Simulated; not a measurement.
**CsIn$_{3}$, a database entry at a rescaled volume**

```yaml
crystal:
  lattice:
    - [0.00000, 7.02840, 0.00000]
    - [7.02840, 0.00000, 0.00000]
    - [3.51420, 3.51420, -8.37932]
  atoms:
    - { symbol: In, position: [0.60840, 0.30500, 0.78320] }
    - { symbol: In, position: [0.69500, 0.39160, 0.21680] }
    - { symbol: In, position: [0.60840, 0.91180, 0.78320] }
    - { symbol: In, position: [0.08820, 0.39160, 0.21680] }
    - { symbol: In, position: [0.50000, 0.50000, 0.00000] }
    - { symbol: In, position: [0.77920, 0.57260, 0.44160] }
    - { symbol: In, position: [0.42740, 0.22080, 0.55840] }
    - { symbol: In, position: [0.77920, 0.98580, 0.44160] }
    - { symbol: In, position: [0.01420, 0.22080, 0.55840] }
    - { symbol: Cs, position: [0.12780, 0.62780, 0.74440] }
    - { symbol: Cs, position: [0.37220, 0.87220, 0.25560] }
    - { symbol: Cs, position: [0.00000, 0.00000, 0.00000] }
```

The numbers come from plane-wave PAW DFT: PBE, no spin polarisation, 420 eV, 5×5×5 Γ-centred k points, fermi-dirac occupations (width 0.1 eV). Nothing was relaxed.

(1) Is there a gap?

(2) Where is the largest force?

(3) Describe some of the short contacts.

(4) Is the cell too large or too small?

(5) Is it stable against the elements?

Origin: a database entry at a rescaled volume. Caveats: the gap is not wide against the smearing.

It took 4 min on 1 thread of Arm Neoverse V2 (shared host), peak memory 1.6 GiB, starting from a saved density. The time holds forces, stress, DOS, bands, ELF.

Answers

(1) Counting bands on this mesh leaves a gap of 0.15 eV, but it is narrow, so a finer mesh and a narrower smearing would have to settle it.

(2) The largest is on In3 (and as large on other atoms): 0.21 eV/Å, components (-0.18, 0.00, -0.10). It makes 151° with the line to a nearest neighbour, In1 at 2.76 Å, pointing away from it.

(3) In–In at 2.76 Å: least valence density 0.31 e/Å³ and ELF 0.38 there. Cs–In at 3.98 Å: least valence density 0.05 e/Å³ and ELF 0.08 there. Cs–Cs at 4.10 Å: least valence density 0.03 e/Å³ and ELF 0.01 there, so no covalent bond. These are pseudo-fields; inside the PAW spheres they differ from the all-electron ones.

(4) The pressure is 2.2 GPa (compression positive), so with the atoms held at these fractions the cell would first expand.

(5) -0.13 eV an atom against the elements' usual phases (free molecules for gases, crystals otherwise, with no correction for O₂ or N₂), so it is bound against them; other compounds may still compete. Relaxing would lower it.
